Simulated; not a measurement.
## Polymorphs and borrowed structures of NaHF2

NaHF2 was placed in 4 structures, taken from a database of computed structures, borrowed from other compounds or built from prototypes, and relaxed with PBEsol and then r2SCAN+rVV10, symmetry kept. Energies are static, from a final single point; gaps are the least over its mesh and special points. Computed values for non-magnetic cells; some structures come from databases, others from prototypes and may be hypothetical.

```tsv
start	ends in	volume (Å³/atom)	energy, r2SCAN+rVV10 (meV/atom)	gap, r2SCAN+rVV10 (eV)	shaken (PBEsol)
InAgSe2 type (No. 160)	R3m	10.52	286	5.62	falls 321 meV
database cell R-3m (4 atoms)	R-3m	11.41	0	7.77	returns (8 atoms)
CaCeN2 type (No. 123)	P4/mmm	9.13	1047	1.39	falls 975 meV
GaCuS2 type (No. 122)	I-42d	8.38	512	6.19	falls 462 meV
```
Energies count from the lowest cell; the last column tells what a randomly displaced small cell does when relaxed without symmetry, which tests only the distortions that fit it.

Of the symmetric cells the lowest is the one started from database cell R-3m (4 atoms), which ends in R-3m (No. 166), 286 meV an atom below the next (InAgSe2 type (No. 160)). With PBEsol some shaken cells land within 15 meV an atom of the lowest symmetric one. Other structures, not tried here, could lie lower.

The cells shaken are PBEsol's, whose volumes can differ from those tabled by ten per cent. The falls are PBEsol's, in meV an atom on the shaken cell's own mesh; a cell that falls isn't a minimum, and its place in the table may change once it distorts.

The cells in order of energy (the first three):
- database cell R-3m (4 atoms): R-3m, 11.41 Å³ an atom. Na has 6 F at 2.27 Å; H has 2 F at 1.13 Å; F has 1 H at 1.13 Å and 3 Na at 2.27 Å.
- InAgSe2 type (No. 160): R3m, 10.52 Å³ an atom. Na has 8 F at 2.20–2.60 Å; H has 1 F at 0.94 Å; F has 1 H at 0.94 Å and 4 Na at 2.35–2.60 Å; F has 4 Na at 2.20–2.46 Å.
- GaCuS2 type (No. 122): I-42d, 8.38 Å³ an atom. Na is surrounded by 8 F at 2.23–2.64 Å; H is surrounded by 4 F at 1.52 Å; F is surrounded by 2 H at 1.52 Å and 4 Na at 2.23–2.64 Å.

The lowest symmetric cell:
```yaml
crystal:
  lattice:
    - [1.69772, 0.98018, 4.56926]
    - [-1.69772, 0.98018, 4.56926]
    - [0.00000, -1.96035, 4.56926]
  atoms:
    - { symbol: Na, position: [0.00000, 0.00000, 0.00000] }
    - { symbol: H, position: [0.50000, 0.50000, 0.50000] }
    - { symbol: F, position: [0.58276, 0.58276, 0.58276] }
    - { symbol: F, position: [0.41724, 0.41724, 0.41724] }
```

Wall times with 4 to 8 atoms in the input: r2SCAN+rVV10 single point (4 runs), 6 to 18 s each; r2SCAN+rVV10 relaxation (4 runs), 14 s to 2.6 min each; PBEsol relaxation (8 runs), 7.3 s to 14 min each. They ran on 2 to 4 threads of various AMD EPYC, Arm Neoverse and Intel Xeon processors. Launch command of the longest: `dft run input.yaml --threads 2 --pin off --max-ram 2211MiB --backend cpu --events-out ev --progress --plain --runs-dir out`. This isn't a like-for-like benchmark. The hosts were shared with other jobs. The program was a development build.
